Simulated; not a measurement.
Input and command of a plane-wave DFT calculation:

```yaml
crystal:
  lattice:
    - [-2.3824154513, 2.3824154513, 1.3052992358]
    - [2.3824154513, -2.3824154513, 1.3052992358]
    - [2.3824154513, 2.3824154513, -1.3052992358]
  atoms:
    - { symbol: Si, position: [0.2290128964, 0.7080257927, 0.4370386891] }
    - { symbol: Si, position: [0.5, 0.5, 0.0] }
basis:
  ecutwfc: 420
kpoints:
  mp_grid: { grid: [26, 26, 26] }
hamiltonian:
  xc: lda
scf:
  occupations: { method: gaussian, width: 0.15 }
output:
  forces: true
  stress: true
  eigenvalues: true
```

```bash
dft run input.yaml --threads 2 --pin off --max-ram 5120MiB --backend cpu --events-out ev --progress --plain --runs-dir out
```

Processor: Oxide Virtual Turin-like Processor (Zen 5), 2 threads, on a host shared with other jobs.

Problem. Estimate time, memory and problem size.

Solution. About 70 s on 2 threads of Oxide Virtual Turin-like Processor (Zen 5), on a shared host, peak memory 2.6 GiB. It solves 8 bands at 8792 k points (the mesh reduced by symmetry) with about 581 plane waves, in 6 SCF iterations.
